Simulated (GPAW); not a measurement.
# MoW (Cmmm) in GPAW: reference runs, part 2 of 2

GPAW 26.7.0. The steps go on from the part before.

## 3. Single point, PBEsol (atoms moved at random, drawn with an rms of 0.05 Å)

run.py

```python
from ase import Atoms
from ase.dft.bandgap import bandgap
from ase.io import write
from ase.units import GPa
from gpaw import GPAW, PW, setup_paths

setup_paths.insert(0, '.')

atoms = Atoms(['W', 'Mo'],
              cell=[[1.5792827, -2.23429939, 0.0],
                    [1.5792827, 2.23429939, 0.0],
                    [0.0, 0.0, 4.48659404]],
              scaled_positions=[[0.507608, 0.517117, 0.506368],
                                [0.007107, 0.003445, 0.011405]],
              pbc=True)

calc = GPAW(mode=PW(600),
            xc='PBEsol',
            kpts={'size': (10, 10, 6), 'gamma': True},
            occupations={'name': 'fermi-dirac', 'width': 0.05},
            nbands=27,
            convergence={'density': 1e-05, 'energy': 1e-05},
            maxiter=150,
            txt='gpaw.txt')
atoms.calc = calc
energy = atoms.get_potential_energy()
forces = atoms.get_forces()
stress = atoms.get_stress()
calc.write('gs.gpw')
write('result.traj', atoms)
print(f'Energy: {energy:.6f} eV')
print('Forces (eV/A):')
print(forces.round(4))
print('Stress (GPa):', (stress / GPa).round(3))
print('Fermi level:', round(calc.get_fermi_level(), 4), 'eV')
print(f'Gap: {bandgap(calc)[0]:.4f} eV, direct: {bandgap(calc, direct=True)[0]:.4f} eV')
```

Potentials or basis: PAW data sets generated in the run's folder for this functional, pw.

Run with:

```sh
$ gpaw-setup -f PBEsol Mo W
$ OMP_NUM_THREADS=1 python run.py
```

gpaw.txt:

```text
__  _  _
 | _ |_)|_||  |
 |__||  | ||/\| - 26.7.0

Input parameters:
  mode=PW(ecut=600.0),
  convergence={'density': 1e-05, 'energy': 1e-05},
  kpts=MonkhorstPack(size=(10, 10, 6), gamma=True),
  maxiter=150,
  nbands=27,
  occupations=Occupations(name='fermi-dirac', width=0.05),
  xc=XC(name='PBEsol')

Diagonalizing LCAO Hamiltonian
Converting LCAO to pw mode

           W

       Mo

Atoms  # Å, Bohr magnetons
|   | symbol |        x |         y |        z |    initial magnetic moments |
|---|--------|----------|-----------|----------|-----------------------------|
| 0 |      W | 1.618330 |  0.021246 | 2.271868 | ( 0.0000,  0.0000,  0.0000) |
| 1 |     Mo | 0.016665 | -0.008182 | 0.051170 | ( 0.0000,  0.0000,  0.0000) |

Unit cell  # Å
| periodic |        x |         y |        z |  lengths |     angles |
|----------|----------|-----------|----------|----------|------------|
|      yes | 1.579283 | -2.234299 | 0.000000 | 2.736097 |  90.000000 |
|      yes | 1.579283 |  2.234299 | 0.000000 | 2.736097 |  90.000000 |
|      yes | 0.000000 |  0.000000 | 4.486594 | 4.486594 | 109.491928 |

Number of symmetries: 1
Symmetry operations  # r_c * U_cc + t_c -> r_c
|   | kind |            matrix            |
|---|------|------------------------------|
| 0 |  E   |  1, 0, 0,  0, 1, 0,  0, 0, 1 |

BZ-sampling:
  Number of BZ points: 600
  Number of IBZ points: 304

  Monkhorst-Pack size: [10, 10, 6]
  Monkhorst-Pack shift: [0.05, 0.05, 0.08333333333333333]

K-points  # in reciprocal-cell coordinates
|     |                                coordinates |     weight |
|-----|--------------------------------------------|------------|
|   0 | (  0.00000000,   0.00000000,   0.00000000) | 0.00166667 |
|   1 | (  0.00000000,   0.00000000,   0.16666667) | 0.00333333 |
|   2 | (  0.00000000,   0.00000000,   0.33333333) | 0.00333333 |
|   3 | (  0.00000000,   0.00000000,   0.50000000) | 0.00166667 |
|   4 | (  0.00000000,   0.10000000,  -0.33333333) | 0.00333333 |
|   5 | (  0.00000000,   0.10000000,  -0.16666667) | 0.00333333 |
|   6 | (  0.00000000,   0.10000000,   0.00000000) | 0.00333333 |
|   7 | (  0.00000000,   0.10000000,   0.16666667) | 0.00333333 |
|   8 | (  0.00000000,   0.10000000,   0.33333333) | 0.00333333 |
|   9 | (  0.00000000,   0.10000000,   0.50000000) | 0.00333333 |
| ... |                                            |            |
| 303 | (  0.50000000,   0.50000000,   0.50000000) | 0.00166667 |

Plane wave coefficients: 1075
Cutoff: 600.0 eV

Spin-components: 1 (collinear spins)
Bands:           27
Projectors:      12
Spin-degeneracy: 2
Datatype:        complex128

Parallelization:
  kpt:    1
  domain: 1
  band:   1

Density:
  Valence electrons: 28.0
  Components: 1
  Grid points: [16 16 27]
  Charge: 0.0  # |e|

Potential:
  Grid points: [16 16 27]

species:
  W:
    name:    Tungsten
    Z:       74.0
    valence: 14
    core:    60
    charge:  0.0  # [|e|]
    compensation charges:
      type: gauss
      rc: 0.40  # [Å]
      lmax: 2
    cutoffs:
      filter: 2.36  # [Å]
      core: 3.02  # [Å]
    projectors
    | kind |    occ | energy [eV] | rcut [Å] |
    |------|--------|-------------|----------|
    |   5s |  2.000 |     -78.864 |    1.344 |
    |   6s |  2.000 |      -5.730 |    1.344 |
    |   5p |  6.000 |     -43.252 |    1.355 |
    |   6p |  0.000 |      -1.338 |    1.355 |
    |   5d |  4.000 |      -4.526 |    1.228 |
    |    d |        |      22.686 |    1.228 |

    Using partial waves for W as LCAO basis

  Mo:
    name:    Molybdenum
    Z:       42.0
    valence: 14
    core:    28
    charge:  0.0  # [|e|]
    compensation charges:
      type: gauss
      rc: 0.38  # [Å]
      lmax: 2
    cutoffs:
      filter: 2.16  # [Å]
      core: 1.42  # [Å]
    projectors
    | kind |    occ | energy [eV] | rcut [Å] |
    |------|--------|-------------|----------|
    |   4s |  2.000 |     -64.262 |    1.238 |
    |   5s |  1.000 |      -4.116 |    1.238 |
    |   4p |  6.000 |     -38.461 |    1.296 |
    |   5p |  0.000 |      -1.012 |    1.296 |
    |   4d |  5.000 |      -3.770 |    1.296 |
    |    d |        |      23.442 |    1.296 |

    Using partial waves for Mo as LCAO basis

Reference energy: -548717.482408  # eV

eigensolver:
  PPCG
  Converge bands: occupied
  niter=2

density mixing:
  MSR1-Mixer
  Pratt-step length: 0.05
  Maximum mixing coefficient: 0.75
  Old densities: 10
  SVD Regularization: 0.005
  Good broyden scale: 1.0
  Trust region scale: 1.0
  Backstep threshold: 4.0
  History deletion threshold: 6.0
  Fourier metric: weight=20.0, sigma=0.015

occupation numbers:
  Fermi-Dirac:
    width: 0.0500  # eV

poisson solver:
  ecut: 4800.0  # eV

xc functional:
  name: PBEsol with 2 nearest neighbor stencil

convergence criteria:
- Maximum integral of absolute [dens]ity change: 1e-05 electrons / valence electron
- Maximum [total energy] change in last 3 cyles: 1e-05 eV / valence electron
- Maximum integral of absolute [eigenst]ate change: 4e-08 eV^2 / valence electron
maximum number of iterations: 150

SCF iterations
|iter     | |      energy | eigst |  dens |
|---------|-|-------------|-------|-------|
|iter:   1| |  -26.189864 | +0.21 |       |
|iter:   2| |  -25.637390 | -2.29 | -1.05 |
|iter:   3| |  -24.646856 | -1.75 | -1.11 |
|iter:   4| |  -24.481964 | -2.13 | -1.45 |
|iter:   5| |  -24.482755 | -4.03 | -2.05 |
|iter:   6| |  -24.483471 | -4.48 | -2.36 |
|iter:   7| |  -24.483459 | -6.15 | -3.53 |
|iter:   8| |  -24.483460c| -6.89 | -3.74 |
|iter:   9| |  -24.483459c| -8.22c| -4.37 |
|iter:  10| |  -24.483459c| -8.05c| -4.94 |
|iter:  11| |  -24.483459c| -8.78c| -5.39c|

Converged in 11 steps
Energy contributions relative to reference atoms: (reference = -548717.482408)

Energy contributions:
  Kinetic:         -11.134456
  Coulomb:           3.419912
  Zero:             -0.288632
  External:          0.000000
  Xc:              -16.474510
  Entropy:          -0.011545
  Spinorbit:         0.000000
  ----------------------------
  Free energy:     -24.489232
  Extrapolated:    -24.483459

dipole moment: (-11.503658, -0.000941, -15.839246)  # |e|*Ang

Fermi level: 13.864
Eigenvalues  # (at kpt = [0.000, 0.000, 0.000])
| band index |      eig [eV] | occ [0-2] |
|------------|---------------|-----------|
|          0 |       -60.046 |     2.000 |
|        ... |               |           |
|          6 |       -20.984 |     2.000 |
|          7 |       -20.809 |     2.000 |
|          8 |         5.270 |     2.000 |
|          9 |         8.250 |     2.000 |
|         10 |        10.402 |     2.000 |
|         11 |        12.512 |     2.000 |
[... 8 lines left out ...]
|         20 |        25.037 |     0.000 |
|         21 |        25.732 |     0.000 |
|        ... |               |           |
|         26 |        36.553 |     0.000 |

No gap
No difference between direct/indirect transitions

Forces  # eV/Ang
|        x |        y |        z |
|----------|----------|----------|
| -0.09979 | -0.19108 |  0.31364 |  # W    0
|  0.09981 |  0.19108 | -0.31365 |  # Mo   1

Stress tensor  # eV/Ang^3
|         x |         y |        z |
|-----------|-----------|----------|
|  0.031321 | -0.000009 | 0.000246 |
| -0.000009 |  0.037481 | 0.000587 |
|  0.000246 |  0.000587 | 0.042419 |

# Writing to gs.gpw (mode='')
```

What came out:

```yaml
Free_energy: -24.4892 eV
Pressure: -5.9 GPa
Largest_force: 0.381 eV/Å
Band_gap_on_the_k_mesh: none (metal or under the smearing width)
```

Forces on the atoms (eV/Å):
```
W   -0.100 -0.191  0.314
Mo   0.100  0.191 -0.314
```

## 4. Equation of state, PBEsol

run.py

```python
from ase import Atoms
from ase.eos import EquationOfState
from ase.io import Trajectory
from ase.units import GPa
from gpaw import GPAW, PW, setup_paths

setup_paths.insert(0, '.')

atoms = Atoms(['W', 'Mo'],
              cell=[[1.5792827, -2.23429939, 0.0],
                    [1.5792827, 2.23429939, 0.0],
                    [0.0, 0.0, 4.48659404]],
              scaled_positions=[[0.5, 0.5, 0.5],
                                [0.0, 0.0, 0.0]],
              pbc=True)

traj = Trajectory('eos.traj', 'w')
volumes, energies = [], []
for x in [0.94, 0.96, 0.98, 1.0, 1.02, 1.04, 1.06]:
    a = atoms.copy()
    a.set_cell(atoms.cell * x**(1 / 3), scale_atoms=True)
    calc = GPAW(mode=PW(600),
                xc='PBEsol',
                kpts={'size': (10, 10, 6), 'gamma': True},
                occupations={'name': 'fermi-dirac', 'width': 0.05},
                nbands=27,
                convergence={'density': 1e-05, 'energy': 1e-05},
                maxiter=150,
                txt=f'eos-{x:.2f}.txt')
    a.calc = calc
    energies.append(a.get_potential_energy(force_consistent=True))
    volumes.append(a.get_volume())
    p = -a.get_stress()[:3].mean() / GPa
    calc.write(f'eos-{x:.2f}.gpw')
    traj.write(a)
    print(f'{x:.2f} {volumes[-1]:10.4f} A^3 {energies[-1]:14.6f} eV {p:9.3f} GPa', flush=True)

v0, e0, B = EquationOfState(volumes, energies, eos='birchmurnaghan').fit()
print(f'V0 = {v0:.4f} A^3, E0 = {e0:.6f} eV, B0 = {B / GPa:.2f} GPa')
```

Run with:

```sh
$ gpaw-setup -f PBEsol Mo W
$ OMP_NUM_THREADS=1 python run.py
```

Results (log left out):

```
Equilibrium volume                        : 15.50 Å³/atom
Bulk modulus at fixed shape and positions : 299 GPa
Pressure derivative of the bulk modulus   : 4.2
```

Energy against volume, from the lowest point:
| volume (Å³/atom) | energy (meV/atom) |
| --- | --- |
| 14.881 | 25.01 |
| 15.198 | 5.82 |
| 15.515 | 0.00 |
| 15.831 | 6.24 |
| 16.148 | 23.33 |
| 16.465 | 50.18 |
| 16.781 | 85.79 |

Caveat: the cell was scaled at fixed shape and fractional positions, which overstates the stiffness of a crystal with free parameters, most of all of layers and chains.

## 5. The runs side by side

| task | cell | gap on the mesh (eV) | pressure (GPa) |
| --- | --- | --- | --- |
| single point | as given | none | -6.1 |
| single point | atoms moved at random, drawn with an rms of 0.05 Å | none | -5.9 |
| equation of state | as given | - | - |

Alike in all rows: level PBEsol; potentials or basis PAW data sets generated in the run's folder for this functional, pw; no spin polarisation; k mesh 10 × 10 × 6; cutoff (eV) 600; smearing fermi-dirac 0.05 eV.

Caveats: the cell was scaled at fixed shape and fractional positions, which overstates the stiffness of a crystal with free parameters, most of all of layers and chains (some runs).

Absolute energies hang on the potentials; compare differences alone.
